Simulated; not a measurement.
Li₂CO₃: which input changes reach the field gradients?

Cell: an entry of the Crystallography Open Database (COD).

```cif
data_structure
_symmetry_space_group_name_H-M 'P 1'
_symmetry_Int_Tables_number 1
_cell_length_a 4.8632
_cell_length_b 4.8632
_cell_length_c 6.1975
_cell_angle_alpha 111.156
_cell_angle_beta 111.156
_cell_angle_gamma 61.492
_cell_volume 116.90
loop_
_atom_site_label
_atom_site_type_symbol
_atom_site_fract_x
_atom_site_fract_y
_atom_site_fract_z
_atom_site_occupancy
Li1 Li 0.74810 0.64490 0.33440 1
Li2 Li 0.35510 0.25190 0.16560 1
Li3 Li 0.25190 0.35510 0.66560 1
Li4 Li 0.64490 0.74810 0.83440 1
C5 C 0.93430 0.06570 0.75000 1
C6 C 0.06570 0.93430 0.25000 1
O7 O 0.67870 0.32130 0.75000 1
O8 O 0.32130 0.67870 0.25000 1
O9 O 0.20940 0.08240 0.81270 1
O10 O 0.91760 0.79060 0.68730 1
O11 O 0.79060 0.91760 0.18730 1
O12 O 0.08240 0.20940 0.31270 1
```

Atoms are numbered from 1 in the order listed; like atoms form one site, named after its first atom.

Reference run. All values are calculated (DFT, PBE, plane waves and PAW, scalar-relativistic, 420 eV cutoff, Γ-centred 5×5×4 k-points, Fermi–Dirac smearing 0.02 eV), not measured.

It gives V_zz (10²¹ V/m²) O9 12.08 (η 0.93), C 2.69 (η 0.12), among others. Each of these runs changes the input as listed (caps on SCF iterations aside):

A. basis.xc_grid: not typed → 4; scf.convergence.dr2_threshold: not typed → 1e-11
B. scf.occupations.width: 0.02 → not typed; scf.occupations.method: fermi_dirac → tetrahedron_uncorrected; basis.ecutwfc: not typed → 500 eV

**Question.** How does each run end, and how far do the gradients move?

**Answer.** 

| run | O9 V_zz (η) | C V_zz (η) | largest change of a gradient tensor, all atoms | note |
| --- | --- | --- | --- | --- |
| A | 12.08 (0.93) | 2.69 (0.12) | 0.00 | converged |
| B | 12.12 (0.92) | 2.71 (0.12) | 0.03 | converged |

Run B moves them most, on O9 (V_zz from 12.08 to 12.12).

In run B the shift comes from basis.ecutwfc: the other keys steer the path to self-consistency or leave the density as it is (the gap is far wider than the smearing).

On the reference run: At this cell the principal stresses reach 6 GPa in size with PBE, which can matter for small gradients. The largest force is 1.0 eV/Å, so the atoms aren't at the calculated equilibrium and relaxing them would move these values. With these PAW files V_zz is typically within 2 to 3 % of all-electron values, but misses above 10 % occur on Li.

Run times: 3 timed runs behind this (inputs of 12 atoms) needed 11 to 13 s of wall time each, on one thread of Intel Xeon Platinum 8375C (Ice Lake). Launch command: `dft run input.yaml --threads 1 --pin off --max-ram 2560MiB --backend cpu --events-out ev --progress --plain --runs-dir out`. The hosts were shared with other jobs. The program was a development build.
